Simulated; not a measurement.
## Structure relaxation of HBr

Method: DFT PBE, scalar-relativistic, plane waves, PAW.

The start is a database structure of HBr, space group Cmc2_1 (No. 36).

The final relaxation ran on this input, with the default PAW datasets:

```yaml
crystal:
  lattice:
    - [3.5110012605, -2.8660415462, 0.0]
    - [3.5110012605, 2.8660415462, 0.0]
    - [0.0, 0.0, 5.5820521296]
  atoms:
    - { symbol: H, position: [0.0517507017, 0.9482492983, 0.1854132451] }
    - { symbol: H, position: [0.9482492983, 0.0517507017, 0.6854132451] }
    - { symbol: Br, position: [0.2261870284, 0.7738129716, 0.9935867549] }
    - { symbol: Br, position: [0.7738129716, 0.2261870284, 0.4935867549] }
basis:
  ecutwfc: 420
kpoints:
  mp_grid: { grid: [6, 6, 4] }
hamiltonian:
  xc: pbe
scf:
  occupations: { method: gaussian, width: 0.02 }
output:
  forces: true
  stress: true
  eigenvalues: true
relax:
  adjacent_minimum: "off"
  f_tol: 0.01
  max_steps: 80
  cell: { stress_tol: 0.05 }
```

Launched as:

```bash
dft run input.yaml --threads 1 --pin off --max-ram 2560MiB --backend cpu --events-out ev --progress --plain --runs-dir out
```

The run took 45 s on 1 thread of Intel(R) Xeon(R) Platinum 8375C CPU @ 2.90GHz (Ice Lake), on a shared host, peak memory 0.44 GiB.

The program printed at the end:

```
SCF converged after 6 iterations
Free energy (F): -5599.129243 eV
Harris-Foulkes:  -5599.129243 eV  (|F-HF|=3.82e-10)
Internal energy: -5599.129243 eV  (E = F + TS)
E sigma→0 (E₀):  -5599.129243 eV
Fermi energy:    0.123705 eV
--- Per-component energies (eV) ---
  E_band       = -109.457728
  E_kinetic    = 289.238459
  E_local      = -659.159984  (includes V_loc(G=0)·N_el)
  E_nonlocal   = 143.863036
  E_hartree    = 183.950059
  E_xc         = -544.304164
  E_vxc        = -226.757368  (∫ρ·V_xc dr)
  E_paw        = -4494.441903  (= ΣΔE_a)
  E_vpaw       = -24.539935  (= ΣTr[D̂ρ^β])
  E_aug_tail   = -0.002068  (compensation charges beyond the density's cutoff)
  E_ewald      = -518.272678
  E_smearing   =  0.000000  (= −TS)
  E_closure    =  0.000000  (closes the sum)
  Σ components = -5599.129243   (vs F -5599.129243, Δ=0.00e0)
--- Forces (eV/Å), atoms counted from 1 ---
  atom   1  H      0.00000000    -0.00563903    -0.00545605
  atom   2  H      0.00000000     0.00563903    -0.00545605
  atom   3  Br     0.00000000     0.00529924     0.00545631
  atom   4  Br     0.00000000    -0.00529924     0.00545631
  max |Σ_I F_I| component: 5.14e-7 eV/Å
--- Stress (GPa, compression-positive) ---
        0.033899       0.000000       0.000000
        0.000000      -0.013411       0.000000
        0.000000       0.000000      -0.003880
  P = ⅓ Tr σ = 0.0055 GPa (0.055 kbar)
--- Relaxed structure (9 steps of the walk, 9 accepted, 1 SCFs on fresh bases) ---
  F+E_penalty+E_count = -5599.12924294 eV   max|allowed force component| = 5.639e-3 eV/Å   (the final SCF, on the basis selected at the relaxed cell)
  cell:  # Å, volume = 118.1247 Å³
    - [3.772746, -2.856992, 0.0]
    - [3.772746, 2.856992, 0.0]
    - [0.0, 0.0, 5.479542]
  atoms:
    - { symbol: H, position: [0.051203, 0.948797, 0.185728] }
    - { symbol: H, position: [0.948797, 0.051203, 0.685728] }
    - { symbol: Br, position: [0.229878, 0.770122, 0.993272] }
    - { symbol: Br, position: [0.770122, 0.229878, 0.493272] }
```

Total energies depend on the potentials used, so only differences within one code and one set of settings carry meaning.

The result has space group Cmc2_1 (No. 36). Around H lie 1 Br at 1.47 Å; Br has 1 H at 1.47 Å.

Against the elements it lies at -0.256 eV/atom. Energies over the elements count from the elements' standard structures at the same level (H₂ as a molecule), with no empirical corrections.

Weakly bound directions are ill-defined at this level, which has no dispersion term.

A structure relaxed within its symmetry needn't be a true minimum.